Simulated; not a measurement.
Runs of the program on ScF3. Symmetry: Pm-3m, No. 221, cubic system. The conventional cell has a = 4.012 Å, b = 4.012 Å, c = 4.012 Å, α = 90.00°, β = 90.00°, γ = 90.00°. Around Sc (site symmetry m-3m) lie 6 F at 2.01 Å. F (site symmetry 4/mmm) is surrounded by 2 Sc at 2.01 Å.

```csv
task,level,potentials or basis,spin,k mesh,cutoff (eV),smearing,basis error allowed,gap on the mesh (eV),pressure (GPa),moment (μB),V0 of scaled cells (Å³/atom),B0 (GPa)
equation of state,r2SCAN,"all-electron LAPW, scalar-relativistic",off,7 × 7 × 7,-,fermi-dirac 0.05 eV,0.002 eV/atom,-,-,-,(a),99
equation of state,LDA,"all-electron LAPW, scalar-relativistic",off,7 × 7 × 7,-,fermi-dirac 0.05 eV,0.002 eV/atom,-,-,-,15.68,107
equation of state,PBEsol,"all-electron LAPW, scalar-relativistic",off,7 × 7 × 7,-,fermi-dirac 0.05 eV,0.002 eV/atom,-,-,-,16.25,96
density of states,LDA,all-electron PAW datasets made for the crystal,"collinear, ferromagnetic start",7 × 7 × 7,400,cold 0.1 eV,-,(b),-2.9,0.00,-,-
density of states,BLYP,"all-electron LAPW, scalar-relativistic","non-collinear, random start",5 × 5 × 5,355,fermi-dirac 0.01 eV,0.002 eV/atom,6.41,5.5,0.00,-,-
```

Alike in all rows: cell as given.

Task: Fill in the values left out.

Result: (a) 16.35; (b) 6.24.

Caveats: an odd mesh through Γ misses points on the zone boundary, where band edges often lie (some runs); the program warned that the printed levels may be off, so bands, gaps and densities of states are rough (some runs).

Not every run made on this cell is shown here.

Cost: 5 timed runs behind this (inputs of 4 atoms) took 5.1 to 78 s of wall time each (median 58 s), on 2 threads of Arm Neoverse V1 or Intel Xeon 6975P-C (Granite Rapids). Among them: PBEsol equation of state, 58 s; LDA equation of state, 59 s; r2SCAN equation of state, 78 s. This isn't a like-for-like benchmark. The hosts were shared, and the program was a development build.
